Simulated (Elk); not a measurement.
## Core levels of ZnAg

```
CELL_PARAMETERS angstrom
3.14234 0.00000 0.00000
0.00000 3.14234 0.00000
0.00000 0.00000 3.14234
ATOMIC_POSITIONS crystal
Zn 0.50000 0.50000 0.50000
Ag 0.00000 0.00000 0.00000
```

Atom numbers follow the list: Zn1, Ag2.

Conventional cell: a = 3.142 Å, b = 3.142 Å, c = 3.142 Å, α = 90.00°, β = 90.00°, γ = 90.00°. Zn (atom 1) is surrounded by 8 Ag at 2.72 Å. Ag (atom 2) has 8 Zn at 2.72 Å as nearest neighbours.

The cell is the one relaxed in the Materials Project (mp-1912), not relaxed further here; entries there can be hypothetical.

Level of theory: Elk 11.2.3 with local patches, DFT, PBE, all-electron APW+lo, Dirac cores, scalar-relativistic bands.

Numerical set-up: a Γ-centred 9×9×9 k mesh, Fermi–Dirac smearing of 0.0272 eV, R·Kmax = 8 on the mean sphere radius, lmax = 10, no spin polarisation; no run of a second program bears this one out, and levels, gaps and moments can depend on Elk's basis and start.

Levels are Kohn–Sham eigenvalues in eV below the Fermi level. Cores are solved by the Dirac equation on point nuclei, without Breit or QED terms; the bands are scalar-relativistic. These are initial-state values: measured binding energies are usually larger (except deep s levels of the heaviest atoms), while splittings and shifts carry over better.

Ag2 (sphere radius 2.46 bohr, 45.70 e inside): 1s 25314.1, 2s 3724.6, 2p1/2 3461.1, 2p3/2 3285.7, 3s 681.23, 3p1/2 576.40, 3p3/2 545.45, 3d3/2 359.94, 3d5/2 353.71

Task: List the core levels of Zn1.

Result: 1s 9520.7, 2s 1155.29, 2p1/2 1017.07, 2p3/2 993.19, 3s 126.49.

Task: What are the spin–orbit splittings of the core shells of Zn1?

Result: 2p 23.9 eV.

Cost: the Elk run behind this (2 atoms in its input) took 66 s on one thread (processor not recorded). Launch command: `OMP_NUM_THREADS=1 elk`.
